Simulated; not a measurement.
Zr2Ir

Computed with an electronic-structure code (plane waves, PAW, 420 eV cutoff): PBE, scalar-relativistic, no spin polarisation, Γ-centred 8×8×8 mesh, 0.05 eV Gaussian smearing. The datasets are the program's generated set soft_2.

```yaml
crystal:
  lattice:
    - [-3.26407, 3.26407, 2.87204]
    - [3.26407, -3.26407, 2.87204]
    - [3.26407, 3.26407, -2.87204]
  atoms:
    - { symbol: Ir, position: [0.75000, 0.75000, 0.00000] }
    - { symbol: Ir, position: [0.25000, 0.25000, 0.00000] }
    - { symbol: Zr, position: [0.67094, 0.17094, 0.84189] }
    - { symbol: Zr, position: [0.32906, 0.82906, 0.15811] }
    - { symbol: Zr, position: [0.82906, 0.67094, 0.50000] }
    - { symbol: Zr, position: [0.17094, 0.32906, 0.50000] }
```

The chain of runs began from a structure of the Materials Project database, expanded in volume; all values here are this work's own. Such entries can be computed or ordered models and not known phases.

The cell is relaxed to zero pressure at this level.

The cell has space group I4/mcm (read at 0.01 Å). In it the stress is 0.00, 0.00, 0.01, 0.00, 0.00, 0.00 GPa and the largest force component 0.000 eV/Å. Each change below starts from this cell, without further relaxation. Stress is in GPa, positive in compression, in the order xx, yy, zz, yz, xz, xy; energies are counted from the cell above and are free energies with the smearing's entropy, which match forces and stress in a metal.

**Question.** One atom was moved along a Cartesian axis, and these forces appeared. Which atom, and about how far?
```tsv
atom	Fx (eV/Å)	Fy	Fz
Ir1	0.000	-0.010	0.000
Ir2	0.000	-0.241	0.000
Zr3	-0.058	0.060	0.035
Zr4	-0.052	0.066	-0.041
Zr5	0.052	0.066	0.041
Zr6	0.058	0.060	-0.035
```

**Answer.** Atom 2 (Ir) is moved by 0.05 Å along y; the energy changes by 6.0 meV per cell.

**Question.** What happens when atom 6 (Zr) is moved by 0.08 Å along y?

**Answer.** The energy changes by 18.8 meV per cell, and the force on it along the shift is -0.477 eV/Å (−F/u = 5.97 eV/Å²). Stress: 0.31, 0.51, 0.73, 0.00, 0.00, 0.41.
```
atom  Fx (eV/Å)      Fy      Fz
 Ir1      0.098   0.108   0.121
 Ir2      0.098   0.108  -0.121
 Zr3     -0.057   0.129   0.000
 Zr4      0.044   0.048   0.000
 Zr5     -0.066   0.084   0.000
 Zr6     -0.118  -0.477   0.000
```
In a harmonic crystal the energy would rise by −½F·u = ½ × 5.97 × 0.08² eV = 19.1 meV, which matches.

**Question.** A single strain component, atoms carried along, gave the stress 1.80, 1.92, 1.08, 0.00, 0.00, 0.00. Which component, and about how large?

**Answer.** An engineering strain of -1 % in yy; the energy changes by 7.3 meV per cell.

**Question.** A single strain component, atoms carried along, gave the stress -1.92, -1.92, -4.65, 0.00, 0.00, 0.00. Which component, and about how large?

**Answer.** An engineering strain of 2 % in zz; the energy changes by 36.1 meV per cell.

**Question.** All atoms and the cell are disturbed at random:
```
CELL_PARAMETERS angstrom
-3.22532 3.38681 2.88663
3.23369 -3.31976 2.81995
3.21484 3.30929 -2.81044
ATOMIC_POSITIONS crystal
Ir 0.73934 0.74760 0.98858
Ir 0.24732 0.25006 0.98941
Zr 0.68804 0.19703 0.85501
Zr 0.33579 0.84120 0.15294
Zr 0.81229 0.65258 0.51945
Zr 0.17722 0.31154 0.49460
```
Give the energy change, the stress and the forces.

**Answer.** 249.9 meV per cell; stress 1.29, -0.41, 3.40, -0.51, -0.95, 0.43 GPa.
```tsv
atom	Fx (eV/Å)	Fy	Fz
Ir1	0.590	0.308	0.029
Ir2	0.243	0.107	-0.137
Zr3	-0.413	0.047	-0.420
Zr4	0.017	0.376	-0.367
Zr5	-0.844	-0.346	1.180
Zr6	0.407	-0.492	-0.286
```

**Question.** All atoms and the cell are disturbed at random:
```
CELL_PARAMETERS angstrom
-3.23743 3.25908 2.90336
3.24314 -3.22239 2.86814
3.33502 3.31998 -2.86165
ATOMIC_POSITIONS crystal
Ir 0.74293 0.75521 0.99343
Ir 0.26313 0.26477 0.02117
Zr 0.66962 0.16271 0.86073
Zr 0.33621 0.82436 0.15168
Zr 0.81988 0.66903 0.47630
Zr 0.16824 0.32390 0.49670
```
Give the energy change, the stress and the forces.

**Answer.** 247.6 meV per cell; stress -1.07, -0.69, 0.10, -1.46, -0.08, -1.64 GPa.
| atom | Fx (eV/Å) | Fy | Fz |
| --- | --- | --- | --- |
| Ir1 | -0.498 | 0.408 | 0.149 |
| Ir2 | -0.561 | -0.381 | -0.388 |
| Zr3 | -0.331 | -0.781 | 0.903 |
| Zr4 | 0.730 | -0.290 | -0.571 |
| Zr5 | 0.542 | 0.765 | -0.226 |
| Zr6 | 0.118 | 0.279 | 0.133 |

These numbers lack spin–orbit coupling.

Run times: 7 timed runs behind this (PBE single point; inputs of 6 atoms) needed 4.2 to 38 s of wall time each (median 24 s), on 4 threads of Arm Neoverse V2. Launch command: `dft run input.yaml --threads 4 --pin off --max-ram 7168MiB --backend cpu --events-out ev --progress --plain --runs-dir out`. The hosts were shared with other jobs. The program was a development build.
